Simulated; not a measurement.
## Ti2Be17: field gradients at two levels of theory

Cell: a computed structure from the Materials Project (it need not be an observed phase).

Space group P6_3/mmc (No. 194); a = 7.3438, c = 7.1700 Å, γ = 120.00°.

| site | Wyckoff | site symmetry | x | y | z |
| --- | --- | --- | --- | --- | --- |
| Ti1 | 2b | -6m2 | 0.0000 | 0.0000 | 0.2500 |
| Ti3 | 2d | -6m2 | 0.3333 | 0.6667 | 0.7500 |
| Be5 | 4f | 3m. | 0.3333 | 0.6667 | 0.3979 |
| Be9 | 6g | .2/m. | 0.5000 | 0.5000 | 0.5000 |
| Be15 | 12j | m.. | 0.3306 | 0.3696 | 0.2500 |
| Be27 | 12k | .m. | 0.1643 | 0.8357 | 0.5151 |

One atom of each set is listed.

First run. Method: Kohn–Sham DFT, PBE, plane waves and PAW, scalar-relativistic, 420 eV cutoff, Γ-centred 5×5×5 k-points, Fermi–Dirac smearing 0.05 eV.

| site | V_zz (10²¹ V/m²) | η |
| --- | --- | --- |
| Ti1 | 1.45 | 0.00 |
| Ti3 | -1.41 | 0.00 |
| Be5 | -0.20 | 0.00 |
| Be9 | 0.100 | 0.53 |
| Be15 | 0.28 | 0.75 |
| Be27 | 0.11 | 0.76 |

Second run. The same atoms and settings, except that the functional is r2SCAN and the cutoff is 500 eV.

(1) Given the first result, estimate the second.

Results:

(1) 

| site | V_zz | η | change of V_zz |
| --- | --- | --- | --- |
| Ti1 | 1.33 | 0.00 | -0.12 |
| Ti3 | -1.38 | 0.00 | +0.03 |
| Be5 | -0.18 | 0.00 | +0.02 |
| Be9 | 0.098 | 0.59 | 0.00 |
| Be15 | 0.26 | 0.77 | -0.02 |
| Be27 | 0.11 | 0.62 | 0.00 |

The largest change of V_zz is on Ti1, from 1.45 to 1.33.

The run finds no gap above 0.1 eV (a metal, or nearly one), so the gradients can move by 10 % or more with the k-mesh.

Run times: of two timed runs behind this (inputs of 38 atoms), the shorter took 71 s of wall time and the longer 2.6 min, on one thread of Arm Neoverse V1. Launch command: `dft run input.yaml --threads 1 --pin off --max-ram 2560MiB --backend cpu --events-out ev --progress --plain --runs-dir out`. The hosts were shared, and the program was a development build.
